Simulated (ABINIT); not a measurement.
# HfS2 (P-3m1) in ABINIT: further runs, part 3 of 3

ABINIT 10.8.3 (patched build). Earlier steps stand in the parts before.

## Step 6: Band structure, BLYP

run.abi

```
# Datasets: ground state, then fixed potential
ndtset 2

# Pseudopotentials
pp_dirpath "./"
pseudos "Hf.GGA_PBE-JTH.xml, S.GGA_PBE-JTH.xml"

# Structure
acell 6.8779684858 6.8779684858 11.4433545989
rprim
     1.0000000000     0.0000000000     0.0000000000
    -0.5000000000     0.8660254038     0.0000000000
     0.0000000000     0.0000000000     1.0000000000
ntypat 2
znucl 72 16
natom 3
typat 1 2 2
xred
     0.0000000000     0.0000000000     0.0000000000
     0.3333333333     0.6666666667     0.2360479500
     0.6666666667     0.3333333333     0.7639520500

# Plane-wave basis
ecut 20.0
pawecutdg 40.0

# Exchange and correlation
ixc -106131

# Bands and occupations
occopt 3
tsmear 0.00183747

# SCF cycle
nstep 100

# Output
iomode 3
prtwf 0
prteig 0
prtebands 0
enunit 1
prtden1 1

# Dataset 1
kptopt1 1
ngkpt1 8 8 5
nshiftk1 1
shiftk1 0.0 0.0 0.0
nband1 16
tolvrs1 1.0e-9

# Dataset 2: bands along G-M-K-G-A-L-H-A
iscf2 -2
getden2 1
nband2 20
nbdbuf2 2
tolwfr2 1.0e-12
kptopt2 -7
ndivsm2 5
prteig2 1
prtvol2 -3
kptbounds2
     0.0000000000     0.0000000000     0.0000000000
     0.5000000000     0.0000000000     0.0000000000
     0.3333333333     0.3333333333     0.0000000000
     0.0000000000     0.0000000000     0.0000000000
     0.0000000000     0.0000000000     0.5000000000
     0.5000000000     0.0000000000     0.5000000000
     0.3333333333     0.3333333333     0.5000000000
     0.0000000000     0.0000000000     0.5000000000
```

Potentials or basis: JTH PAW PBE v2.0.

Command:

```sh
$ abinit run.abi > log 2>&1
```

run.abo:

```text
.Version 10.8.3 of ABINIT
 DATASET    1 : space group P-3 m 1 (#164); Bravais hP (primitive hexag.)
================================================================================
 Values of the parameters that define the memory need for DATASET  1.
     intxc =       0    ionmov =       0      iscf =      17    lmnmax =      18
     lnmax =       6     mgfft =      48  mpssoang =       3    mqgrid =    3258
     natom =       3  nloc_mem =       2    nspden =       1   nspinor =       1
    nsppol =       1      nsym =      12    n1xccc =       1    ntypat =       2
    occopt =       3   xclevel =       2
       mpw =        2020          nfft =       43200          nkpt =          40
 PAW method is used; the additional fine FFT grid is defined by:
   mgfftf=        72    nfftf =    115200
================================================================================
================================================================================

 DATASET    2 : space group P-3 m 1 (#164); Bravais hP (primitive hexag.)
================================================================================
 Values of the parameters that define the memory need for DATASET  2.
     intxc =       0    ionmov =       0      iscf =      -2    lmnmax =      18
     lnmax =       6     mgfft =      48  mpssoang =       3    mqgrid =    3258
     natom =       3  nloc_mem =       2    nspden =       1   nspinor =       1
    nsppol =       1      nsym =      12    n1xccc =       1    ntypat =       2
    occopt =       3   xclevel =       2
       mpw =        2018          nfft =       43200          nkpt =          60
 PAW method is used; the additional fine FFT grid is defined by:
   mgfftf=        72    nfftf =    115200
================================================================================
================================================================================

--------------------------------------------------------------------------------
------------- Echo of variables that govern the present computation ------------
--------------------------------------------------------------------------------
 -outvars: echo values of preprocessed input variables --------
            acell      6.8779684858E+00  6.8779684858E+00  1.1443354599E+01 Bohr
              amu      1.78490000E+02  3.20660000E+01
             ecut      2.00000000E+01 Hartree
           enunit           1
           getden1          0
           getden2          1
             iscf1         17
             iscf2         -2
              ixc     -106131
           jdtset        1    2
           kptopt1          1
           kptopt2         -7
         kptrlatt        8    0    0      0    8    0      0    0    5
          kptrlen1     5.50237479E+01
          kptrlen2     3.00000000E+01
            natom           3
            nband1         16
            nband2         20
           nbdbuf1          0
           nbdbuf2          2
           ndtset           2
           ndivsm1          0
           ndivsm2          5
            ngfft          30      30      48
          ngfftdg          40      40      72
             nkpt1         40
             nkpt2         60
            nstep         100
             nsym          12
           ntypat           2
           occopt           3
        pawecutdg      4.00000000E+01 Hartree
         pawxcdev           0
[... 745 lines left out ...]
  3.57E-13  4.06E-13  3.91E-13  5.95E-13  2.76E-13  6.58E-13  6.80E-13  9.82E-13
  8.00E-13  8.52E-13  3.90E-11  3.99E-05
 -2.2272E+00 -1.0745E+00 -1.0710E+00 -1.0710E+00 -4.1410E-01 -3.7060E-01
 -7.4200E-02 -4.3099E-02 -4.3099E-02 -2.4606E-03  5.1403E-02  5.1403E-02
  1.2943E-01  1.2943E-01  1.6484E-01  2.7132E-01  2.7132E-01  2.9447E-01
  3.3121E-01  3.9527E-01

--- !ResultsGS
iteration_state: {dtset: 2, }
comment   : Summary of ground state results
lattice_vectors:
- [  6.8779685,   0.0000000,   0.0000000, ]
- [ -3.4389842,   5.9564954,   0.0000000, ]
- [  0.0000000,   0.0000000,  11.4433546, ]
lattice_lengths: [   6.87797,    6.87797,   11.44335, ]
lattice_angles: [ 90.000,  90.000, 120.000, ] # degrees, (23, 13, 12)
lattice_volume:   4.6881808E+02
convergence: {deltae:  0.000E+00, res2:  0.000E+00, residm:  9.986E-13, diffor:  0.000E+00, }
etotal    :  -7.07593279E+01
entropy   :   0.00000000E+00
fermie    :   7.90808683E-02
cartesian_stress_tensor: null
pressure_GPa: null
xred      :
- [  0.0000E+00,   0.0000E+00,   0.0000E+00, Hf]
- [  3.3333E-01,   6.6667E-01,   2.3605E-01,  S]
- [  6.6667E-01,   3.3333E-01,   7.6395E-01,  S]
cartesian_forces: null
force_length_stats: {min: null, max: null, mean: null, }
...

 Integrated electronic density in atomic spheres:
 ------------------------------------------------
 Atom  Sphere_radius  Integrated_density
    1        2.41119          9.41508740
    2        1.90380          3.64469847
    3        1.90380          3.64469847

================================================================================

 ----iterations are completed or convergence reached----

 Mean square residual over all n,k,spin=   59.557E-14; max=  99.859E-14
 reduced coordinates (array xred) for    3 atoms
       0.000000000000      0.000000000000      0.000000000000
       0.333333333333      0.666666666667      0.236047950000
       0.666666666667      0.333333333333      0.763952050000

 cartesian coordinates (angstrom) at end:
    1      0.00000000000000     0.00000000000000     0.00000000000000
    2      0.00000000000000     2.10136109269176     1.42940310617541
    3      1.81983208876259     1.05068054634588     4.62615935973634
 length scales=  6.877968485800  6.877968485800 11.443354598900 bohr
              =  3.639664177525  3.639664177525  6.055562465912 angstroms
 Eigenvalues (   eV  ) for nkpt=  60  k points:
 kpt#   1, nband= 20, wtk=  1.00000, kpt=  0.0000  0.0000  0.0000 (reduced coord)
 -60.60630  -29.23954  -29.14272  -29.14272  -11.42730   -9.81532   -2.92024   -1.19900
  -1.19900    1.46784    1.48833    1.48833    3.54999    3.54999    4.22106    7.07395
   7.07395    7.16721    7.68584   11.27411
 kpt#   2, nband= 20, wtk=  1.00000, kpt=  0.0500  0.0000  0.0000 (reduced coord)
 -60.60615  -29.23867  -29.14736  -29.14377  -11.39851   -9.82040   -2.88518   -1.23635
  -1.18306    1.28611    1.40955    1.48892    3.58266    3.64486    4.26254    6.90503
   7.06191    7.29471    7.96304   11.22765
 kpt#   3, nband= 20, wtk=  1.00000, kpt=  0.1000  0.0000  0.0000 (reduced coord)
 -60.60572  -29.23608  -29.16073  -29.14677  -11.31397   -9.83508   -2.78192   -1.33170
  -1.13785    0.79334    1.21563    1.52369    3.59156    3.88408    4.39563    6.70191
   7.03994    7.65275    8.48732   11.11155
 kpt#   4, nband= 20, wtk=  1.00000, kpt=  0.1500  0.0000  0.0000 (reduced coord)
 -60.60505  -29.23206  -29.18142  -29.15142  -11.17924   -9.85760   -2.61755   -1.44835
  -1.07126    0.17715    0.97940    1.50924    3.52033    4.18625    4.59221    6.63333
   7.04052    8.17162    9.05280   11.02229
 kpt#   5, nband= 20, wtk=  1.00000, kpt=  0.2000  0.0000  0.0000 (reduced coord)
[... 209 lines left out ...]
  -1.06542    0.21382    0.60314    0.78097    3.82186    3.85752    5.12386    6.55325
   7.07153    9.32306    9.48242   10.78249
 kpt#  58, nband= 20, wtk=  1.00000, kpt=  0.0606  0.0606  0.5000 (reduced coord)
 -60.60566  -29.23580  -29.16231  -29.14733  -11.14514  -10.08856   -1.90721   -1.53574
  -1.11289    0.34456    0.72993    1.08759    3.67944    3.76118    4.80891    6.80720
   7.24410    8.74254    9.25135   10.96988
 kpt#  59, nband= 20, wtk=  1.00000, kpt=  0.0303  0.0303  0.5000 (reduced coord)
 -60.60614  -29.23864  -29.14781  -29.14386  -11.23693  -10.08567   -1.98971   -1.29376
  -1.15621    0.06842    1.19492    1.31445    3.56545    3.61422    4.56944    7.15833
   7.34931    8.26220    9.07452   10.85138
 kpt#  60, nband= 20, wtk=  1.00000, kpt=  0.0000  0.0000  0.5000 (reduced coord)
 -60.60630  -29.23961  -29.14270  -29.14270  -11.26832  -10.08463   -2.01908   -1.17278
  -1.17278   -0.06696    1.39874    1.39874    3.52205    3.52205    4.48541    7.38298
   7.38298    8.01289    9.01270   10.75597

== END DATASET(S) ==============================================================
================================================================================

 -outvars: echo values of variables after computation  --------
            acell      6.8779684858E+00  6.8779684858E+00  1.1443354599E+01 Bohr
           etotal1    -7.0759327949E+01
            fcart1     5.2198460029E-29  1.5068397474E-28 -0.0000000000E+00
                       5.2198460029E-28  7.8355666866E-28  7.5112304759E-03
                      -5.7418306032E-28 -9.3424064340E-28 -7.5112304759E-03
            rprim      1.0000000000E+00  0.0000000000E+00  0.0000000000E+00
                      -5.0000000000E-01  8.6602540380E-01  0.0000000000E+00
                       0.0000000000E+00  0.0000000000E+00  1.0000000000E+00
           strten1    -1.9231583467E-04 -1.9231583505E-04 -1.5737426088E-04
                       0.0000000000E+00  0.0000000000E+00  0.0000000000E+00
           xangst      0.0000000000E+00  0.0000000000E+00  0.0000000000E+00
                       1.0173469168E-16  2.1013610927E+00  1.4294031062E+00
                       1.8198320888E+00  1.0506805463E+00  4.6261593597E+00
             xred      0.0000000000E+00  0.0000000000E+00  0.0000000000E+00
                       3.3333333333E-01  6.6666666667E-01  2.3604795000E-01
                       6.6666666667E-01  3.3333333333E-01  7.6395205000E-01
 Calculation completed.
```

Hardware: 1 thread of Arm Neoverse V2, shared host.

What came out:

| Property | Result |
| --- | --- |
| Free energy | -1925.4594 eV |
| Pressure | 5.3 GPa |
| Largest force | 0.386 eV/Å |
| Band gap on the k mesh | 1.25 eV, indirect (least direct gap 1.95 eV) |
| Band gap along the path | 1.23 eV, indirect (least direct gap 2.01 eV) |
| Valence electrons inside the program's atomic spheres | Hf 9.42; S 3.64 |

Forces in eV/Å, atoms in the order of the input:
```
Hf   0.000  0.000  0.000
S    0.000  0.000  0.386
S    0.000  0.000 -0.386
```

Stress tensor (GPa, compression positive):
```
5.66 0.00 0.00
0.00 5.66 0.00
0.00 0.00 4.63
```

Levels at the corners of the path, in eV from the valence-band top:
```csv
point,band 8,band 9,band 10,band 11,band 12,band 13,band 14,band 15,band 16,band 17
Γ,-2.73,-2.73,-0.06,-0.04,-0.04,2.02,2.02,2.69,5.55,5.55
M,-2.74,-2.43,-2.34,-1.70,-1.20,1.38,3.99,4.03,6.36,6.40
K,-3.36,-3.36,-1.98,-1.98,-1.57,2.64,3.72,3.72,5.70,5.70
Γ,-2.73,-2.73,-0.06,-0.04,-0.04,2.02,2.02,2.69,5.55,5.55
A,-2.70,-2.70,-1.59,-0.13,-0.13,2.00,2.00,2.96,5.86,5.86
L,-3.20,-2.53,-2.24,-1.03,-0.86,1.23,3.98,4.06,5.98,6.07
H,-3.49,-3.49,-1.97,-1.73,-1.73,2.78,3.44,3.44,6.21,6.21
A,-2.70,-2.70,-1.59,-0.13,-0.13,2.00,2.00,2.96,5.86,5.86
```

Caveat: the PAW data sets were made with another functional, which shifts forces and pressure a little; spin-orbit coupling is left out, which moves the levels of the heavy elements; this functional lacks dispersion, which binds the layers, so the pressure and a relaxed spacing across them are unreliable.

## Step 7: Overview

```csv
level,potentials or basis,gap on the mesh (eV),pressure (GPa),largest force (eV/Å)
AM05,JTH PAW PBE v2.0,1.15,-1.5,0.13
revPBE,JTH PAW PBE v2.0,1.27,3.2,0.23
OLYP,JTH PAW PBE v2.0,1.35,2.1,0.14
LDA-VWN,JTH PAW LDA v2.0,1.06,-4.4,0.27
BLYP,JTH PAW PBE v2.0,1.25,5.3,0.39
```

Alike in all rows: task band structure; no spin polarisation; cell as given; k mesh 8 × 8 × 5; cutoff (eV) 544; smearing fermi-dirac 0.05 eV.

Caveats: spin-orbit coupling is left out, which moves the levels of the heavy elements; the PAW data sets were made with another functional, which shifts forces and pressure a little (some runs); this functional lacks dispersion, which binds the layers, so the pressure and a relaxed spacing across them are unreliable (some runs).

Total energies depend on the potentials used, so only differences within one code and one set of settings carry meaning.

## Step 8: Against experiment

Step 2. A measured gap of HfS2 is 1.96 eV (indirect; quoted in “Stress-Tuned Optical Transitions in Layered 1T-MX2 (M= Hf, Zr, Sn; X= S, Se) Crystals”, 2022, arxiv:2210.12074); the calculated 1.13 eV misses it by -0.83 eV. Spin-orbit coupling on Hf is left out. The value is that of AM05, without temperature or zero-point motion. Semilocal functionals fall short of measured gaps as a rule. The cell is a database's relaxed one, not the measured one, which moves gaps too.

Step 3. Measured gap of HfS2: 1.96 eV (indirect; quoted in “Stress-Tuned Optical Transitions in Layered 1T-MX2 (M=Hf, Zr, Sn; X=S, Se) Crystals”, 2022, pmc:9565717). This calculation gives 1.25 eV (-0.71 eV). Spin-orbit coupling on Hf is left out. The value is that of revPBE, without temperature or zero-point motion. Semilocal functionals fall short of measured gaps as a rule. The cell is a database's relaxed one, not the measured one, which moves gaps too.

Step 4. A measured gap of HfS2 is 1.96 eV (indirect; quoted in “Stress-Tuned Optical Transitions in Layered 1T-MX2 (M=Hf, Zr, Sn; X=S, Se) Crystals”, 2022, pmc:9565717); the calculated 1.34 eV misses it by -0.62 eV. Spin-orbit coupling on Hf is left out. The value is that of OLYP, without temperature or zero-point motion. The cell is a database's relaxed one, not the measured one, which moves gaps too.

Step 5. Measured gap of HfS2: 1.96 eV (indirect; quoted in “Stress-Tuned Optical Transitions in Layered 1T-MX2 (M= Hf, Zr, Sn; X= S, Se) Crystals”, 2022, arxiv:2210.12074). This calculation gives 1.04 eV (-0.92 eV). Spin-orbit coupling on Hf is left out. The value is that of LDA-VWN, without temperature or zero-point motion. Semilocal functionals fall short of measured gaps as a rule. The cell is a database's relaxed one, not the measured one, which moves gaps too.

Step 6. Measured gap of HfS2: 1.96 eV (indirect; quoted in “Stress-Tuned Optical Transitions in Layered 1T-MX2 (M= Hf, Zr, Sn; X= S, Se) Crystals”, 2022, arxiv:2210.12074). This calculation gives 1.23 eV (-0.73 eV). Spin-orbit coupling on Hf is left out. The value is that of BLYP, without temperature or zero-point motion. Semilocal functionals fall short of measured gaps as a rule. The cell is a database's relaxed one, not the measured one, which moves gaps too.
